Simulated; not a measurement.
## Structures of Nb₃Sb: which is lowest?

Plane-wave DFT with scalar-relativistic PAW potentials, cutoff 420 eV, Γ-centred meshes chosen by cell and gap, Gaussian smearing with energies taken to zero width. Every cell was relaxed (cell and atoms) in a run of its own, within the symmetry of its start. Functional: PBE.

Relaxed structures (starts from databases or built by putting these elements on another compound's sites):
A. Pm-3n, 8 atoms in the computed cell, a = 5.295 Å; sites (symmetry × multiplicity) Nb -4m.2 × 6, Sb m-3. × 2; start: database
B. Fm-3m, 4 atoms in the computed cell, a = 6.689 Å; sites (symmetry × multiplicity) Nb -43m × 8 + m-3m × 4, Sb m-3m × 4; start: built
C. Pm-3m, 4 atoms in the computed cell, a = 4.213 Å; sites (symmetry × multiplicity) Nb 4/mm.m × 3, Sb m-3m × 1; start: built

Q: Rank them by energy. Could pressure change the order?

A:
| structure | group | E − E(lowest) (meV/atom) | V (Å³/atom) | gap on mesh (eV) |
| --- | --- | --- | --- | --- |
| A | Pm-3n | 0.0 | 18.56 | 0.00 |
| C | Pm-3m | 140 | 18.70 | 0.00 |
| B | Fm-3m | 298 | 18.70 | 0.00 |

A is lowest, 140 meV/atom under C. The lowest is also the densest of these, so pressure wouldn't bring one of the others in at first order. Other structures may lie lower than all of these, and vibrations aren't counted.

Spin-orbit coupling is left out, which matters for the bands of heavy elements.

Run times: 3 timed runs behind this (PBE cell relaxation; inputs of 4 to 8 atoms) needed 43 s to 2.1 min of wall time each, on one thread of Arm Neoverse V2 or Intel Xeon at 2.5 GHz (Skylake/Cascade Lake). Launch command: `dft run input.yaml --threads 1 --pin off --max-ram 2560MiB --backend cpu --events-out ev --progress --plain --runs-dir out`. The hosts were shared with other jobs. The program was a development build.
